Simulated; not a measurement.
# GaFe3 (Pm-3m): convergence with wavefunction cutoff

Aim: find how far wavefunction cutoff must go before the results for GaFe3 settle, at r2SCAN. This setting moves, with any that are tied to it; all else stays.

Everything below comes from runs of the program. Logs are shortened: lines on timing, memory, paths and dates and some standing lists are left out, and cuts for length are marked.

## 1. The crystal as given

Symmetry: Pm-3m, No. 221, cubic system. Conventional cell: a = 3.701 Å, b = 3.701 Å, c = 3.701 Å, α = 90.00°, β = 90.00°, γ = 90.00°. Around Ga (site symmetry m-3m) lie 12 Fe at 2.62 Å. Fe (site symmetry 4/mmm) is surrounded by 4 Ga at 2.62 Å and 8 Fe at 2.62 Å.

## 2. With wavefunction cutoff 400 eV

The input, input.yaml:

```yaml
crystal:
  lattice:
    - [3.701, 0.0, 0.0]
    - [0.0, 3.701, 0.0]
    - [0.0, 0.0, 3.701]
  atoms:
    - { symbol: Ga, position: [0.0, 0.0, 0.0] }
    - { symbol: Fe, position: [0.5, 0.5, 0.0], spin: 3.0 }
    - { symbol: Fe, position: [0.5, 0.0, 0.5], spin: 3.0 }
    - { symbol: Fe, position: [0.0, 0.5, 0.5], spin: 3.0 }
hamiltonian:
  xc: r2scan
  pseudopotentials: { kind: nc, accuracy: standard }
magnetization:
  spin_polarized: true
kpoints:
  mp_grid: { grid: [6, 6, 6] }
scf:
  occupations: { method: fermi_dirac, width: 0.05 }
output:
  forces: true
  stress: true
  eigenvalues: true
basis:
  ecutwfc: "400 eV"
```

Potentials or basis: PseudoDojo standard (PBE files).

Started as:

```sh
$ dft run input.yaml --threads 2 --pin off --max-ram 5632MiB --backend cpu --events-out ev --progress --plain --runs-dir out
```

It took 6 s on 2 threads of Arm Neoverse V2, shared host; peak memory 0.33 GiB.

Results:

```
Free energy            : -11983.0037 eV
Pressure               : -30.2 GPa
Band gap on the k mesh : none (metal or under the smearing width)
Net moment             : 6.94 μB per cell
Absolute moment        : 7.83 μB per cell
Site moments           : Ga -0.17; Fe +2.42 μB
```

## 3. With wavefunction cutoff 500 eV

Edit input.yaml of step 2 so:

```diff
@@ -24,2 +24,2 @@
 basis:
-  ecutwfc: "400 eV"
+  ecutwfc: "500 eV"
```

Potentials or basis: PseudoDojo standard (PBE files).

Started as:

```sh
$ dft run input.yaml --threads 2 --pin off --max-ram 5632MiB --backend cpu --events-out ev --progress --plain --runs-dir out
```

It took 6.9 s on 2 threads of Arm Neoverse V2, shared host; peak memory 0.37 GiB.

What came out:

```
Free energy            : -12210.1907 eV
Pressure               : -66.8 GPa
Band gap on the k mesh : none (metal or under the smearing width)
Net moment             : 7.21 μB per cell
Absolute moment        : 8.32 μB per cell
Site moments           : Ga -0.19; Fe +2.56 μB
```

## 4. With wavefunction cutoff 600 eV

Edit input.yaml of step 3 so:

```diff
@@ -24,2 +24,2 @@
 basis:
-  ecutwfc: "500 eV"
+  ecutwfc: "600 eV"
```

Started as:

```sh
$ dft run input.yaml --threads 2 --pin off --max-ram 5632MiB --backend cpu --events-out ev --progress --plain --runs-dir out
```

It took 7.8 s on 2 threads of Arm Neoverse V2, shared host; peak memory 0.42 GiB.

Results:

```
Free energy            : -12324.1999 eV
Pressure               : -17.4 GPa
Band gap on the k mesh : none (metal or under the smearing width)
Net moment             : 7.65 μB per cell
Absolute moment        : 8.80 μB per cell
Site moments           : Ga -0.18; Fe +2.73 μB
```

## 5. With wavefunction cutoff 700 eV

Edit input.yaml of step 4 so:

```diff
@@ -24,2 +24,2 @@
 basis:
-  ecutwfc: "600 eV"
+  ecutwfc: "700 eV"
```

Started as:

```sh
$ dft run input.yaml --threads 2 --pin off --max-ram 5632MiB --backend cpu --events-out ev --progress --plain --runs-dir out
```

Run time: 9.2 s. Hardware: 2 threads of Arm Neoverse V2, shared host; peak memory 0.47 GiB.

What came out:

```
Free energy            : -12376.5309 eV
Pressure               : -11.9 GPa
Band gap on the k mesh : none (metal or under the smearing width)
Net moment             : 7.51 μB per cell
Absolute moment        : 8.72 μB per cell
Site moments           : Ga -0.18; Fe +2.69 μB
```

## 6. With wavefunction cutoff 850 eV

Edit input.yaml of step 5 so:

```diff
@@ -24,2 +24,2 @@
 basis:
-  ecutwfc: "700 eV"
+  ecutwfc: "850 eV"
```

Potentials or basis: PseudoDojo standard (PBE files).

Started as:

```sh
$ dft run input.yaml --threads 2 --pin off --max-ram 5632MiB --backend cpu --events-out ev --progress --plain --runs-dir out
```

Run time: 13 s. Hardware: 2 threads of Arm Neoverse V2, shared host; peak memory 0.56 GiB.

It converged, with:

| Quantity | Value |
| --- | --- |
| Free energy | -12400.7981 eV |
| Pressure | -7.3 GPa |
| Band gap on the k mesh | none (metal or under the smearing width) |
| Net moment | 7.80 μB per cell |
| Absolute moment | 9.06 μB per cell |
| Site moments | Ga -0.17; Fe +2.80 μB |

## 7. With wavefunction cutoff 1000 eV

Edit input.yaml of step 6 so:

```diff
@@ -24,2 +24,2 @@
 basis:
-  ecutwfc: "850 eV"
+  ecutwfc: "1000 eV"
```

Started as:

```sh
$ dft run input.yaml --threads 2 --pin off --max-ram 5632MiB --backend cpu --events-out ev --progress --plain --runs-dir out
```

It took 17 s on 2 threads of Arm Neoverse V2, shared host; peak memory 0.66 GiB.

It converged, with:

```yaml
Free_energy: -12404.9500 eV
Pressure: -7.0 GPa
Band_gap_on_the_k_mesh: none (metal or under the smearing width)
Net_moment: 7.80 μB per cell
Absolute_moment: 9.07 μB per cell
Site_moments: Ga -0.18; Fe +2.80 μB
```

## 8. With wavefunction cutoff 1200 eV

Edit input.yaml of step 7 so:

```diff
@@ -24,2 +24,2 @@
 basis:
-  ecutwfc: "1000 eV"
+  ecutwfc: "1200 eV"
```

Started as:

```sh
$ dft run input.yaml --threads 2 --pin off --max-ram 5632MiB --backend cpu --events-out ev --progress --plain --runs-dir out
```

It took 21 s on 2 threads of Arm Neoverse V2, shared host; peak memory 0.81 GiB.

It converged, with:

```
Free energy            : -12405.3858 eV
Pressure               : -6.9 GPa
Band gap on the k mesh : none (metal or under the smearing width)
Net moment             : 7.80 μB per cell
Absolute moment        : 9.05 μB per cell
Site moments           : Ga -0.18; Fe +2.79 μB
```

## 9. With wavefunction cutoff 1400 eV

Edit input.yaml of step 8 so:

```diff
@@ -24,2 +24,2 @@
 basis:
-  ecutwfc: "1200 eV"
+  ecutwfc: "1400 eV"
```

Potentials or basis: PseudoDojo standard (PBE files).

Started as:

```sh
$ dft run input.yaml --threads 2 --pin off --max-ram 5632MiB --backend cpu --events-out ev --progress --plain --runs-dir out
```

It took 24 s on 2 threads of Arm Neoverse V2, shared host; peak memory 0.94 GiB.

Results (log left out):

```yaml
Free_energy: -12405.3920 eV
Pressure: -6.9 GPa
Band_gap_on_the_k_mesh: none (metal or under the smearing width)
Net_moment: 7.80 μB per cell
Absolute_moment: 9.05 μB per cell
Site_moments: Ga -0.18; Fe +2.79 μB
```

## 10. With wavefunction cutoff 1700 eV

Edit input.yaml of step 9 so:

```diff
@@ -24,2 +24,2 @@
 basis:
-  ecutwfc: "1400 eV"
+  ecutwfc: "1700 eV"
```

Potentials or basis: PseudoDojo standard (PBE files).

Started as:

```sh
$ dft run input.yaml --threads 2 --pin off --max-ram 5632MiB --backend cpu --events-out ev --progress --plain --runs-dir out
```

What it wrote:

```text
Warning: hamiltonian.xc reads the kinetic-energy density τ on the library's norm-conserving files, and those of Ga, Fe were made for PBE. This build holds files of Ga that were made for r²SCAN, which a deck under this functional can read where it names no table (hamiltonian.pseudopotentials.accuracy or source), types no xc_functional and has no exact exchange, max_exx_coeff or level of output.embedding that keeps them out. To compare such runs, type hamiltonian.pseudopotentials: {kind: paw, frozen_core: stored} on both or, where PAW refuses one, {kind: nc, accuracy: standard}
Warning: RAYON_NUM_THREADS=2 ignored (pool sized by the plan → 2); use --threads N
Engine: dft, aarch64-unknown-linux-gnu
Pseudopotentials: kind: nc
Pseudopotential: Ga, nc, valence charge 13, recommended cutoff 1088.45545 eV (normal), Ga.nc.paw (PseudoDojo's, or run here from an input of PseudoDojo's; its table is named by hamiltonian.pseudopotentials.accuracy)
Pseudopotential: Fe, nc, valence charge 16, recommended cutoff 1224.512381 eV (normal), Fe.nc.paw (PseudoDojo's, or run here from an input of PseudoDojo's; its table is named by hamiltonian.pseudopotentials.accuracy)
Functional definition: r2SCAN
  parameter k0 = 0.174
  parameter k1 = 0.065
  parameter a1 = 4.9479
  exchange = r2scan_x(k0 = k0, k1 = k1, a1 = a1)
  correlation = r2scan_c
Crystal: 4 atoms, lattice volume = 50.694 Å³
Basis set: ecut = 1700 eV, 8121 PW (Γ), exchange–correlation on 200×200×200 points (64 copies of the dense FFT grid, shifted against one another)
Bands: 42, of which v1, the nominal top of the filled ones, is band 31 counted from 1 (30 counted from 0)
Symmetry: 48 space group operations
Space group: Pm-3m (ITA 221), of the structure as read, at distance tolerance 3.7e-5 Å
[... 44 lines left out ...]
  E_hartree    = 3123.616236
  E_xc         = -2118.812267
  E_vxc        = -2094.901027  (∫ρ·V_xc dr)
  E_vtau       = 168.939635  (kinetic-family band-sum trace: ∫τ·v_τ [+ j·A + Jᵃ·Aᵃ] dr)
  E_ewald      = -8326.752927
  E_smearing   = -0.022692  (= −TS)
  E_closure    = -0.000000  (closes the sum)
  Σ components = -12405.395125   (vs F -12405.395125, Δ=0.00e0)
--- Forces (eV/Å), atoms counted from 1 ---
  atom   1  Ga     0.00000000    -0.00000000    -0.00000000
  atom   2  Fe     0.00000000    -0.00000000     0.00000000
  atom   3  Fe     0.00000000    -0.00000000    -0.00000000
  atom   4  Fe     0.00000000    -0.00000000    -0.00000000
  max |Σ_I F_I| component: 8.29e-28 eV/Å
--- Stress (GPa, compression-positive) ---
       -6.906745      -0.000000       0.000000
        0.000000      -6.906745       0.000000
        0.000000       0.000000      -6.906745
  P = ⅓ Tr σ = -6.9067 GPa (-69.067 kbar)
--- Band table (eV; the first three rows and the last of 40) ---
  k-point 0 ↑: bands = ["-76.7114", "-76.6691", "-76.6691", "-41.1065", "-41.1065", "-41.1065", "-41.0499", "-41.0499", "-41.0499", "-40.8077", "-40.8077", "-40.8077", "1.9808", "1.9808", "2.0214", "2.0214", "2.0214", "6.0166", "10.8752", "12.0724", "12.0724", "12.3047", "12.3047", "12.3047", "13.8728", "13.8728", "13.8728", "14.4612", "14.4612", "15.0028", "15.6067", "15.6067", "15.6067", "16.9947", "16.9947", "16.9947", "21.4222", "23.5855", "23.5855", "27.6482", "27.6482", "27.6482"]
  k-point 1 ↑: bands = ["-76.7089", "-76.6716", "-76.6691", "-41.1014", "-41.1014", "-41.1003", "-41.0518", "-41.0518", "-41.0504", "-40.8150", "-40.8109", "-40.8109", "1.9864", "1.9998", "2.0231", "2.0240", "2.0240", "6.3375", "11.0095", "11.8988", "12.2508", "12.3352", "12.3352", "12.3693", "13.7310", "13.7310", "13.7947", "14.2982", "14.4566", "14.8813", "15.1248", "15.1248", "15.6070", "15.6101", "17.9018", "17.9018", "21.9898", "23.6170", "25.1573", "26.7260", "26.7643", "26.7643"]
  k-point 2 ↑: bands = ["-76.7024", "-76.6780", "-76.6691", "-41.0891", "-41.0891", "-41.0870", "-41.0576", "-41.0576", "-41.0514", "-40.8308", "-40.8175", "-40.8175", "1.9976", "2.0263", "2.0291", "2.0291", "2.0372", "7.2462", "10.7732", "11.5903", "12.3674", "12.3674", "12.5255", "12.7008", "13.5907", "13.5907", "13.6113", "13.8365", "14.2388", "14.3763", "14.5159", "14.5159", "14.6168", "15.6076", "19.6150", "19.6150", "22.3045", "23.7079", "24.4492", "24.4492", "25.0659", "27.2550"]
  k-point 19 ↓: bands = ["-72.3432", "-72.3432", "-72.3432", "-36.7954", "-36.7954", "-36.7954", "-36.7638", "-36.6009", "-36.6009", "-36.6009", "-36.4717", "-36.4717", "1.9409", "1.9409", "1.9409", "2.0592", "2.0592", "9.7729", "13.7178", "13.7178", "13.7178", "13.7399", "13.7399", "13.7399", "15.6939", "16.7030", "16.7030", "16.7030", "18.4783", "18.4783", "18.4783", "18.5699", "18.5699", "19.1428", "19.1428", "19.1428", "20.6083", "22.9119", "22.9119", "22.9119", "34.8262", "34.8262"]
```

It took 33 s on 2 threads of Arm Neoverse V2, shared host; peak memory 1.1 GiB.

What came out:

* Free energy: -12405.3951 eV
* Pressure: -6.9 GPa
* Band gap on the k mesh: none (metal or under the smearing width)
* Net moment: 7.80 μB per cell
* Absolute moment: 9.05 μB per cell
* Site moments: Ga -0.18; Fe +2.79 μB

## 11. Summary

```csv
wavefunction cutoff,"energy less the tightest run, at zero smearing (meV/atom)",pressure (GPa),absolute moment (μB),SCF cycles,CPU time (s),peak memory (GiB)
400 eV,105596.79,-30.21,7.83,16,11,0.33
500 eV,48799.65,-66.76,8.32,15,13,0.37
600 eV,20297.90,-17.43,8.80,15,15,0.42
700 eV,7215.01,-11.90,8.72,15,18,0.47
850 eV,1149.30,-7.28,9.06,14,25,0.56
1000 eV,111.29,-7.03,9.07,14,33,0.66
1200 eV,2.32,-6.87,9.05,14,41,0.81
1400 eV,0.79,-6.89,9.05,15,47,0.94
1700 eV,0.00,-6.91,9.05,14,64,1.1
```

Against the tightest run, the energy stays within 1 meV/atom from 1400 eV on; the pressure stays within 0.1 GPa from 1200 eV on; the absolute moment stays within 0.02 μB from 850 eV on. The tightest run that finished is the yardstick and may itself not be fully converged.

Caveats: the meta-GGA runs on potentials made for a GGA; the magnetic or orbital state may not be the lowest; the potentials were made for another functional, which shifts forces and pressure.
